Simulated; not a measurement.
# Sn: pressure against volume, part 1 of 2

How stiff is Sn, and at what volume does the pressure vanish? The cell is scaled evenly, atoms carried along, and solved with LAPW, PAW and all-electron datasets made for the crystal.

Program: an electronic-structure code. Level of theory: DFT LDA, scalar-relativistic. These are calculated values, not measurements.

**What is known from experiment.**

Gray tin (α-Sn): measured properties of the diamond-structure phase

In gray tin each atom is bound covalently to four tetrahedral neighbours in the diamond structure (Fd-3m), and reference works give a cubic lattice constant of 6.4892 Å at room temperature [4] and a density of 5.75 g/cm³ [7]. This open structure is the stable one only below the transition to metallic white tin at 286.2 K, so gray tin at room temperature is metastable.

The two phases lie close in energy. Forming gray tin from white tin at the transition has a compiled enthalpy of −2.25 kJ/mol [2]. That figure includes the thermal and zero-point energies of both phases, whose difference is not negligible beside so small a quantity, and it should not be equated with a static energy difference.

The lattice vibrations were measured on a bulk crystal at 90 K by inelastic neutron scattering, and the frequencies are quoted here from a compilation. The optical mode at Γ lies at 6.00 ± 0.06 THz [1]. At X the modes are TA 1.25 ± 0.06, LA/LO 4.67 ± 0.06 and TO 5.51 ± 0.08 THz; at L they are TA 1.00 ± 0.04, LA 4.15 ± 0.04, LO 4.89 ± 0.08 and TO 5.74 ± 0.12 THz [1]. The compiled molar heat capacity at constant pressure is 19.09 J/(mol K) at 100 K [1] and 25.656 J/(mol K) at the transition [2]. A compiled standard entropy of 44.8 J/(mol K) [8] is slightly above the usual value, near 44.

The bonding leaves no gap between filled and empty states: the compiled band gap at 300 K is 0.0 eV [6], as expected of a zero-gap semimetal. The light electron at Γ8 has a density-of-states mass of 0.0236 ± 0.0002 m₀ at 1.3 K [10]. Interband magnetoreflection gives hole masses of 0.195 m₀ at Γ8 and 0.058 m₀ at Γ7 [10]. Infrared reflectance at room temperature gives a high-frequency dielectric constant of 24 [9].

At higher energies, reflectance shows a valence-band splitting of 0.47 eV in the E1 peak [14]. The same compilation places the X4 to X1 transition at 3.5 eV at room temperature [14], but this is an old assignment of the E2 peak, and the number is safer as a peak position than as a level separation at X.

One value comes from a strained film. For 20 nm of α-Sn grown by molecular-beam epitaxy on InSb(100), under about 0.22 % in-plane compression, conversion electron Mössbauer spectroscopy at room temperature gives a ¹¹⁹Sn isomer shift of 2.13 ± 0.01 mm/s relative to SnO₂ [5]. The α-Sn peak dominates the spectra, with a small SnO₂ peak beside it [5].

Some values filed under gray tin belong to white tin and are no test of the diamond structure. Among them are the superconducting critical temperature of 3.722 ± 0.001 K [13], the resistivity of 11.4 × 10⁻⁶ Ω cm at 20 °C [11] and the sublimation enthalpy of 301.2 ± 1.7 kJ/mol at 298.15 K [3]. A linear expansion coefficient of 21.2 × 10⁻⁶ /K at room temperature [12] probably belongs there too, since gray tin expands far less.

Sources

[1] a printed reference work, on heat capacities and phonon frequencies of group IV semiconductors
[2] a printed reference work, on thermodynamic properties of polymorphic elements and minerals
[3] a printed reference work, on standard thermochemical values of elements and compounds
[4] a printed reference work, on crystal structure and properties of common semiconductors
[5] "Structural and electronic properties of the pure and stable elemental 3D topological Dirac semimetal $\alpha$-Sn" (2019, arXiv:1912.01470)
[6] a printed reference work, on band gaps and properties of common semiconductors
[7] a printed reference work, on properties of elemental and III-V semiconductors
[8] a printed reference work, on standard thermodynamic properties of inorganic and organic substances
[9] a printed reference work, on dielectric, optical and structural data of semiconductors
[10] a printed reference work, on effective masses and transport in group IV semiconductors
[11] a printed reference work, on electrical resistivities of metals, alloys and insulators
[12] a printed reference work, on dielectric and thermal expansion data for electronic materials
[13] a printed reference work, on critical temperatures and properties of superconducting elements
[14] a printed reference work, on interband reflectance and modulation spectroscopy of semiconductors

This is context; the session makes no direct comparison.

## (1) The starting structure

The structure is cubic, space group Fd-3m (No. 227). The conventional cell has a = 6.491 Å, b = 6.491 Å, c = 6.491 Å, α = 90.00°, β = 90.00°, γ = 90.00°. Sn (site symmetry -43m) has 4 Sn at 2.81 Å as nearest neighbours.

As a file:

```
CELL_PARAMETERS angstrom
0.00000 3.24560 3.24560
3.24560 0.00000 3.24560
3.24560 3.24560 0.00000
ATOMIC_POSITIONS crystal
Sn 0.50000 0.50000 0.50000
Sn 0.75000 0.75000 0.75000
```

Atoms are numbered in the order of the input: Sn1, Sn2.

## (2) Volume × 0.96, LAPW

input.yaml reads:

```yaml
crystal:
  lattice:
    - [0.0, 3.2017351634, 3.2017351634]
    - [3.2017351634, 0.0, 3.2017351634]
    - [3.2017351634, 3.2017351634, 0.0]
  atoms:
    - { symbol: Sn, position: [0.5, 0.5, 0.5] }
    - { symbol: Sn, position: [0.75, 0.75, 0.75] }
kpoints:
  mp_grid: { grid: [9, 9, 9] }
  band_path:
    path:
      - [0.0, 0.0, 0.0]
      - [0.5, 0.0, 0.5]
      - [0.625, 0.25, 0.625]
      - [0.375, 0.375, 0.75]
      - [0.0, 0.0, 0.0]
      - [0.5, 0.5, 0.5]
      - [0.5, 0.25, 0.75]
      - [0.5, 0.0, 0.5]
    npoints: 5
scf:
  occupations: { method: fermi_dirac, width: 0.03 }
hamiltonian:
  xc: lda
  pseudopotentials: { kind: all_electron, lapw: { basis_error: 0.00025 } }
output:
  forces: true
  stress: true
  eigenvalues: true
```

Command:

```bash
dft run input.yaml --threads 1 --pin off --max-ram 3072MiB --backend cpu --events-out ev --progress --plain --runs-dir out
```

Output, shortened:

```text
LAPW: plane waves up to 8.935 Å⁻¹, error target 2.5e-4 eV per atom; small_component_spin mean_spin; Sn in spheres of 1.386 Å, 22 of its electrons in bands, Dirac shells []
[...]
Pseudopotentials: kind: all_electron
Pseudopotential: Sn, LAPW, valence charge 22, Koelling and Harmon's equation, gaussian nucleus
Functional definition: SPW92
[...]
Crystal: 2 atoms, lattice volume = 65.643 Å³
Basis set: ecut = 304.1840144695492 eV, 749 PW (Γ), exchange–correlation at level 2
Bands: 27, of which v1, the nominal top of the filled ones, is band 22 counted from 1 (21 counted from 0)
Symmetry: 48 space group operations
Space group: Fd-3m (ITA 227), of the structure as read, at distance tolerance 4.0e-5 Å
k-points: 35 of 729
[...]
SCF iter   1: F=—  HF=-335889.914125 eV  |F-HF|=—  |Δ(HF+E_count)|=         —  Δρ=1.94e-2  dr2=3.21e-1  ethr=7.25e-4  ⟨swp⟩=2.7  Hψ=6090  notcnv=0
[...]
the basis was enlarged: its passes take 323.3 KiB over the memory plan, 1 of 1 planned eigensolver slots
[...]
SCF iter   6: F=-335889.795932 eV  HF=-335889.795932 eV  |F-HF|=3.43e-9  |Δ(HF+E_count)|=   2.27e-7  Δρ=3.01e-6  dr2=4.39e-9  ethr=1.13e-9  ⟨swp⟩=2.3  Hψ=2638  notcnv=0
[...]
NSCF: frozen V_eff on 36 k-points
SCF converged after 6 iterations
Free energy (F): -335889.795932 eV
[...]
E sigma→0 (E₀):  -335889.795623 eV
Entropy (-TS):   -0.000618 eV (-0.309 meV/atom)
Fermi energy:    10.415084 eV
[...]
--- Forces (eV/Å), atoms counted from 1 ---
  atom   1  Sn     0.00000000     0.00000000    -0.00000000
  atom   2  Sn    -0.00000000     0.00000000     0.00000000
[...]
--- Stress (GPa, compression-positive) ---
        1.576713      -0.000000       0.000000
       -0.000000       1.576713       0.000000
        0.000000       0.000000       1.576713
  P = ⅓ Tr σ = 1.5767 GPa (15.767 kbar)
--- Band table (eV; the first three rows and the last of 35) ---
[...]
```

It took 24 s on 1 thread of Arm Neoverse V1, shared host; peak memory 0.36 GiB.

Read from it: pressure 1.58 GPa; no gap.

## (3) Volume × 0.96, PAW

input.yaml reads:

```yaml
crystal:
  lattice:
    - [0.0, 3.2017351634, 3.2017351634]
    - [3.2017351634, 0.0, 3.2017351634]
    - [3.2017351634, 3.2017351634, 0.0]
  atoms:
    - { symbol: Sn, position: [0.5, 0.5, 0.5] }
    - { symbol: Sn, position: [0.75, 0.75, 0.75] }
kpoints:
  mp_grid: { grid: [9, 9, 9] }
scf:
  occupations: { method: fermi_dirac, width: 0.03 }
hamiltonian:
  xc: lda
  pseudopotentials: { kind: paw }
output:
  forces: true
  stress: true
  eigenvalues: true
  efg: { contact_densities: true }
  write_density: true
  write_potential: true
  elf: true
  volumetric_format: npy
```

Command:

```bash
dft run input.yaml --threads 1 --pin off --max-ram 3072MiB --backend cpu --events-out ev --progress --plain --runs-dir out
```

Output, shortened:

```text
Sn: output.efg is read without spin–orbit coupling, which moves field gradients at and beside such atoms by some per cent and up to a factor of two; PAW files take it under magnetization.noncollinear and magnetization.spin_orbit
[...]
Pseudopotentials: kind: paw
Pseudopotential: Sn, paw, valence charge 14, recommended cutoff 420 eV (normal)
[... 1 set-up line as earlier in the session ...]
[...]
Crystal: 2 atoms, lattice volume = 65.643 Å³
Basis set: ecut = 420 eV, 1243 PW (Γ)
Bands: 18, of which v1, the nominal top of the filled ones, is band 14 counted from 1 (13 counted from 0)
[... 2 set-up lines as earlier in the session ...]
k-points: 35 of 729
[...]
SCF iter   1: F=—  HF=-11759.018694 eV  |F-HF|=—  |Δ(HF+E_count)|=         —  Δρ=6.24e-3  dr2=1.07e-2  ethr=1.77e-3  ⟨swp⟩=6.1  Hψ=3467  notcnv=0
[...]
  atom   1  Sn    -0.00000000     0.00000000     0.00000000
  atom   2  Sn     0.00000000     0.00000000     0.00000000
[...]
--- Stress (GPa, compression-positive) ---
        1.571576       0.000000      -0.000000
        0.000000       1.571576      -0.000000
       -0.000000       0.000000       1.571576
  P = ⅓ Tr σ = 1.5716 GPa (15.716 kbar)
--- PAW observables at the nuclei: V_zz in 10²¹ V/m², potentials from the cell's mean, atoms counted from 1 ---
  atom   1  Sn V_zz =    +0.000000   η = 0.0000   by run symmetry: forbidden
            electrostatic potential = -8171.206677 V   contact ρ = 1231447.607145 e/Å³
  atom   2  Sn V_zz =    -0.000000   η = 0.0000   by run symmetry: forbidden
            electrostatic potential = -8171.206677 V   contact ρ = 1231447.607145 e/Å³
--- Band table (eV; the first three rows and the last of 35) ---
  k-point 0: bands = ["-13.6736", "-13.6736", "-13.6736", "-13.6063", "-13.6063", "-13.2595", "-13.2595", "-13.2595", "-13.2449", "-13.2449", "-2.9229", "7.4453", "8.1062", "8.1062", "8.1062", "10.1742", "10.1742", "10.1742"]
[...]
```

It took 4 s on 1 thread of Arm Neoverse V1, shared host; peak memory 0.36 GiB.

Read from it: pressure 1.57 GPa; no gap.

## (4) Volume × 0.96, crystal datasets

input.yaml: that of step 3 with these lines changed.

```diff
@@ -14,3 +14,3 @@
   xc: lda
-  pseudopotentials: { kind: paw }
+  pseudopotentials: { kind: all_electron, datasets: crystal }
 output:
@@ -20,5 +20 @@
   efg: { contact_densities: true }
-  write_density: true
-  write_potential: true
-  elf: true
-  volumetric_format: npy
```

Command:

```bash
dft run input.yaml --threads 1 --pin off --max-ram 3072MiB --backend cpu --events-out ev --progress --plain --runs-dir out
```

Output, shortened:

```text
[...]
band count auto-derived: 19 (N_el = 28.0; filled up to band 14; 18 by the electrons, moments and atoms)
Sn: output.efg is read without spin–orbit coupling, which moves field gradients at and beside such atoms by some per cent and up to a factor of two; PAW files take it under magnetization.noncollinear and magnetization.spin_orbit
[...]
[... 1 set-up line as earlier in the session ...]
Pseudopotential: Sn, paw, valence charge 14, recommended cutoff 240 eV (normal), Koelling and Harmon's equation, gaussian nucleus
[... 1 set-up line as earlier in the session ...]
[...]
Crystal: 2 atoms, lattice volume = 65.643 Å³
Basis set: ecut = 240 eV, 537 PW (Γ)
Bands: 19, of which v1, the nominal top of the filled ones, is band 14 counted from 1 (13 counted from 0)
[... 2 set-up lines as earlier in the session ...]
k-points: 35 of 729
[...]
  atom   1  Sn     0.00000000    -0.00000000    -0.00000000
  atom   2  Sn     0.00000000     0.00000000     0.00000000
[...]
--- Stress (GPa, compression-positive) ---
        1.577886      -0.000000      -0.000000
       -0.000000       1.577886      -0.000000
       -0.000000      -0.000000       1.577886
  P = ⅓ Tr σ = 1.5779 GPa (15.779 kbar)
--- PAW observables at the nuclei: V_zz in 10²¹ V/m², potentials from the cell's mean, atoms counted from 1 ---
  atom   1  Sn V_zz =    -0.000000   η = 0.0000   by run symmetry: forbidden
            electrostatic potential = -8167.177872 V   contact ρ = 1231330.091110 e/Å³
  atom   2  Sn V_zz =    -0.000000   η = 0.0000   by run symmetry: forbidden
            electrostatic potential = -8167.177872 V   contact ρ = 1231330.091110 e/Å³
--- Band table (eV; the first three rows and the last of 35) ---
  k-point 0: bands = ["-11.2148", "-11.2148", "-11.2148", "-11.1472", "-11.1472", "-10.7998", "-10.7998", "-10.7998", "-10.7849", "-10.7849", "-0.4782", "9.8916", "10.5518", "10.5518", "10.5518", "12.6193", "12.6193"]
[...]
```

It took 5.4 s on 1 thread of Arm Neoverse V1, shared host; peak memory 0.34 GiB.

This run gives: pressure 1.58 GPa; no gap.

## (5) Volume × 0.99, LAPW

input.yaml reads:

```yaml
crystal:
  lattice:
    - [0.0, 3.2347450694, 3.2347450694]
    - [3.2347450694, 0.0, 3.2347450694]
    - [3.2347450694, 3.2347450694, 0.0]
  atoms:
    - { symbol: Sn, position: [0.5, 0.5, 0.5] }
    - { symbol: Sn, position: [0.75, 0.75, 0.75] }
kpoints:
  mp_grid: { grid: [9, 9, 9] }
  band_path:
    path:
      - [0.0, 0.0, 0.0]
      - [0.5, 0.0, 0.5]
      - [0.625, 0.25, 0.625]
      - [0.375, 0.375, 0.75]
      - [0.0, 0.0, 0.0]
      - [0.5, 0.5, 0.5]
      - [0.5, 0.25, 0.75]
      - [0.5, 0.0, 0.5]
    npoints: 5
scf:
  occupations: { method: fermi_dirac, width: 0.03 }
hamiltonian:
  xc: lda
  pseudopotentials: { kind: all_electron, lapw: { basis_error: 0.00025 } }
output:
  forces: true
  stress: true
  eigenvalues: true
```

Command:

```bash
dft run input.yaml --threads 1 --pin off --max-ram 3072MiB --backend cpu --events-out ev --progress --plain --runs-dir out
```

Output, shortened:

```text
LAPW: plane waves up to 8.827 Å⁻¹, error target 2.5e-4 eV per atom; small_component_spin mean_spin; Sn in spheres of 1.401 Å, 22 of its electrons in bands, Dirac shells []
[...]
[... 3 set-up lines as earlier in the session ...]
[...]
Crystal: 2 atoms, lattice volume = 67.694 Å³
Basis set: ecut = 296.8257159224132 eV, 749 PW (Γ), exchange–correlation at level 2
Bands: 27, of which v1, the nominal top of the filled ones, is band 22 counted from 1 (21 counted from 0)
[... 1 set-up line as earlier in the session ...]
Space group: Fd-3m (ITA 227), of the structure as read, at distance tolerance 4.1e-5 Å
k-points: 35 of 729
[...]
SCF iter   1: F=—  HF=-335889.917381 eV  |F-HF|=—  |Δ(HF+E_count)|=         —  Δρ=1.87e-2  dr2=3.06e-1  ethr=6.91e-4  ⟨swp⟩=2.7  Hψ=6088  notcnv=0
[...]
the basis was enlarged: its passes take 323.3 KiB over the memory plan, 1 of 1 planned eigensolver slots
[...]
SCF iter   6: F=-335889.806258 eV  HF=-335889.806258 eV  |F-HF|=3.26e-9  |Δ(HF+E_count)|=   2.25e-7  Δρ=2.84e-6  dr2=4.03e-9  ethr=1.22e-9  ⟨swp⟩=2.0  Hψ=2628  notcnv=0
[...]
NSCF: frozen V_eff on 36 k-points
SCF converged after 6 iterations
Free energy (F): -335889.806258 eV
[...]
E sigma→0 (E₀):  -335889.805717 eV
Entropy (-TS):   -0.001081 eV (-0.541 meV/atom)
Fermi energy:    9.902510 eV
[...]
--- Forces (eV/Å), atoms counted from 1 ---
  atom   1  Sn    -0.00000000     0.00000000    -0.00000000
  atom   2  Sn     0.00000000    -0.00000000    -0.00000000
[...]
--- Stress (GPa, compression-positive) ---
        0.085455       0.000000       0.000000
        0.000000       0.085455       0.000000
        0.000000       0.000000       0.085455
  P = ⅓ Tr σ = 0.0855 GPa (0.855 kbar)
--- Band table (eV; the first three rows and the last of 35) ---
[...]
```

It took 23 s on 1 thread of Arm Neoverse V1, shared host; peak memory 0.36 GiB.

In short: pressure 0.09 GPa; no gap.

## (6) Volume × 0.99, PAW

input.yaml reads:

```yaml
crystal:
  lattice:
    - [0.0, 3.2347450694, 3.2347450694]
    - [3.2347450694, 0.0, 3.2347450694]
    - [3.2347450694, 3.2347450694, 0.0]
  atoms:
    - { symbol: Sn, position: [0.5, 0.5, 0.5] }
    - { symbol: Sn, position: [0.75, 0.75, 0.75] }
kpoints:
  mp_grid: { grid: [9, 9, 9] }
scf:
  occupations: { method: fermi_dirac, width: 0.03 }
hamiltonian:
  xc: lda
  pseudopotentials: { kind: paw }
output:
  forces: true
  stress: true
  eigenvalues: true
  efg: { contact_densities: true }
```

Command:

```bash
dft run input.yaml --threads 1 --pin off --max-ram 3072MiB --backend cpu --events-out ev --progress --plain --runs-dir out
```

Output, shortened:

```text
Sn: output.efg is read without spin–orbit coupling, which moves field gradients at and beside such atoms by some per cent and up to a factor of two; PAW files take it under magnetization.noncollinear and magnetization.spin_orbit
[...]
[... 3 set-up lines as earlier in the session ...]
[...]
Crystal: 2 atoms, lattice volume = 67.694 Å³
Basis set: ecut = 420 eV, 1363 PW (Γ)
Bands: 18, of which v1, the nominal top of the filled ones, is band 14 counted from 1 (13 counted from 0)
[... 2 set-up lines as earlier in the session ...]
k-points: 35 of 729
[...]
SCF iter   1: F=—  HF=-11759.029177 eV  |F-HF|=—  |Δ(HF+E_count)|=         —  Δρ=6.13e-3  dr2=1.10e-2  ethr=1.77e-3  ⟨swp⟩=6.2  Hψ=3490  notcnv=0
[...]
  atom   1  Sn    -0.00000000    -0.00000000    -0.00000000
  atom   2  Sn     0.00000000    -0.00000000    -0.00000000
[...]
--- Stress (GPa, compression-positive) ---
        0.081998       0.000000      -0.000000
        0.000000       0.081998      -0.000000
       -0.000000       0.000000       0.081998
  P = ⅓ Tr σ = 0.0820 GPa (0.820 kbar)
--- PAW observables at the nuclei: V_zz in 10²¹ V/m², potentials from the cell's mean, atoms counted from 1 ---
  atom   1  Sn V_zz =    +0.000000   η = 0.0000   by run symmetry: forbidden
            electrostatic potential = -8170.755065 V   contact ρ = 1231450.726780 e/Å³
  atom   2  Sn V_zz =    +0.000000   η = 0.0000   by run symmetry: forbidden
            electrostatic potential = -8170.755065 V   contact ρ = 1231450.726780 e/Å³
--- Band table (eV; the first three rows and the last of 35) ---
  k-point 0: bands = ["-14.0072", "-14.0072", "-14.0072", "-13.9444", "-13.9444", "-13.6247", "-13.6247", "-13.6247", "-13.6140", "-13.6140", "-3.1125", "6.8274", "7.7040", "7.7040", "7.7040", "9.7691", "9.7691", "9.7691"]
[...]
```

It took 3.5 s on 1 thread of Arm Neoverse V1, shared host; peak memory 0.35 GiB.

In short: pressure 0.08 GPa; no gap.

## (7) Volume × 0.99, crystal datasets

input.yaml: that of step 6 with these lines changed.

```diff
@@ -14,3 +14,3 @@
   xc: lda
-  pseudopotentials: { kind: paw }
+  pseudopotentials: { kind: all_electron, datasets: crystal }
 output:
```

Command:

```bash
dft run input.yaml --threads 1 --pin off --max-ram 3072MiB --backend cpu --events-out ev --progress --plain --runs-dir out
```

Output, shortened:

```text
[...]
band count auto-derived: 19 (N_el = 28.0; filled up to band 14; 18 by the electrons, moments and atoms)
Sn: output.efg is read without spin–orbit coupling, which moves field gradients at and beside such atoms by some per cent and up to a factor of two; PAW files take it under magnetization.noncollinear and magnetization.spin_orbit
[...]
[... 3 set-up lines as earlier in the session ...]
[...]
Crystal: 2 atoms, lattice volume = 67.694 Å³
Basis set: ecut = 240 eV, 537 PW (Γ)
Bands: 19, of which v1, the nominal top of the filled ones, is band 14 counted from 1 (13 counted from 0)
[... 2 set-up lines as earlier in the session ...]
k-points: 35 of 729
[...]
  atom   1  Sn     0.00000000     0.00000000    -0.00000000
  atom   2  Sn    -0.00000000     0.00000000    -0.00000000
[...]
--- Stress (GPa, compression-positive) ---
        0.086244       0.000000       0.000000
       -0.000000       0.086244       0.000000
        0.000000      -0.000000       0.086244
  P = ⅓ Tr σ = 0.0862 GPa (0.862 kbar)
--- PAW observables at the nuclei: V_zz in 10²¹ V/m², potentials from the cell's mean, atoms counted from 1 ---
  atom   1  Sn V_zz =    -0.000000   η = 0.0000   by run symmetry: forbidden
            electrostatic potential = -8166.732333 V   contact ρ = 1231333.201315 e/Å³
  atom   2  Sn V_zz =    -0.000000   η = 0.0000   by run symmetry: forbidden
            electrostatic potential = -8166.732333 V   contact ρ = 1231333.201315 e/Å³
--- Band table (eV; the first three rows and the last of 35) ---
  k-point 0: bands = ["-11.6225", "-11.6225", "-11.6225", "-11.5593", "-11.5593", "-11.2390", "-11.2390", "-11.2390", "-11.2280", "-11.2280", "-0.7423", "9.1994", "10.0751", "10.0751", "10.0751", "12.1397", "12.1397"]
[...]
```

Run time: 5.6 s. Hardware: 1 thread of Arm Neoverse V1, shared host; peak memory 0.34 GiB.

This run gives: pressure 0.09 GPa; no gap.

(Continued in part 2 of 2.)
